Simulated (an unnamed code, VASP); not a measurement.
**One calculation of Fe, two programs**

```
Fe
1.0
     2.46619    0.00000    0.00000
    -1.23309    2.13578    0.00000
     0.00000    0.00000    3.89249
Fe
2
Direct
  0.33333 0.66667 0.25000
  0.66667 0.33333 0.75000
```

Change from the starting cell: functional pbesol, volume scaled by 1.04, PAW files.

Alike in both runs: task electric field gradients; functional PBEsol; k mesh 17 × 17 × 10; occupations fermi-dirac, width 0.08 eV; no spin polarisation.

```csv
,VASP,unnamed code
version,VASP 6.6.1,unnamed code
potentials or method,"VASP PAW PBE potentials, release 64 (Fe)","PAW with the unnamed code's default frozen-core files, scalar-relativistic"
plane-wave cutoff (eV),520,420
valence electrons in the cell,16,32
```

|  | VASP | unnamed code | unnamed code less VASP |
| --- | --- | --- | --- |
| pressure (GPa) | -12.9 | -12.6 | +0.31 |
| largest component of the traceless stress (GPa) | 0.15 | 0.26 | +0.112 |
| Vzz of the field gradient on the site that differs most (V/Å²) | -7.6 | -4.3 | +3.30 |

The functional is the same, so the differences come from potentials, cutoffs and numerics. The two sets of potentials don't hold the same shells in valence.

Caveats: the PAW data sets were made with another functional, which shifts forces and pressure a little (VASP); the run has no spin polarisation. Spin polarisation is off, so any magnetic state and its effect on volume and gap are missing.
